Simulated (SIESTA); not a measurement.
SnAs under changes of volume

One of the cells (22.918 Å³/atom); the others are scaled copies at fixed shape and fractional positions:

```
Sn As
1.0
     0.00000    2.84050    2.84050
     2.84050    0.00000    2.84050
     2.84050    2.84050    0.00000
Sn As
1 1
Direct
  0.00000 0.00000 0.00000
  0.50000 0.50000 0.50000
```

| Quantity | Value |
| --- | --- |
| Program | SIESTA 5.4.2 |
| Functional | PBE |
| Potentials or basis | PseudoDojo 0.4 standard (PBE files, fully relativistic) |
| Basis | DZP (energy shift 0.002 Ry) |
| Grid cutoff | 500 Ry |
| Energy shift | 0.002 Ry |
| k mesh | 6 × 6 × 6 |
| Occupations | fermi-dirac, width 0.05 eV |
| Spin | non-collinear spin, zero start, spin-orbit coupling |
| Starting moments | [[0.0, 0.0, 0.0], [0.0, 0.0, 0.0]] μB |

| volume (Å³/atom) | energy over the lowest point (meV/atom) | pressure (GPa) |
| --- | --- | --- |
| 21.543 | ? | ? |
| 22.002 | 95.30 | 11.6 |
| 22.460 | 65.48 | 9.4 |
| 22.918 | 41.66 | 7.5 |
| 23.377 | 23.05 | 5.7 |
| 23.835 | 9.41 | 4.1 |
| 24.294 | 0.00 | 2.7 |

Task: What does the run at 21.543 Å³/atom give?

Result: Energy over the lowest point 131.85 meV/atom; pressure 14.0 GPa.

Worked out: A Birch-Murnaghan fit of order 3 (a polynomial in V^(-2/3)) to the other rows has no minimum within the range. It gives 131.82 meV/atom at 21.543 Å³/atom, against the run's 131.85, and -dE/dV = 14.0 GPa, against 14.0.

Energies are extrapolated to zero smearing.

Caveats: semicore shells carry a single zeta, which can move pressures by several GPa and volumes by a few percent; the basis of atomic orbitals isn't converged, which shifts pressures, moduli and gaps.

Time and hardware: 7 timed runs behind this (PBE single point with spin-orbit coupling; inputs of 2 atoms) needed 1.9 to 2.2 min of wall time each (median 2.1 min), on one thread of Arm Neoverse V1. Launch command of the longest: `siesta SnAs.fdf > SnAs.out 2>&1`. The hosts were shared, so the times are rough.
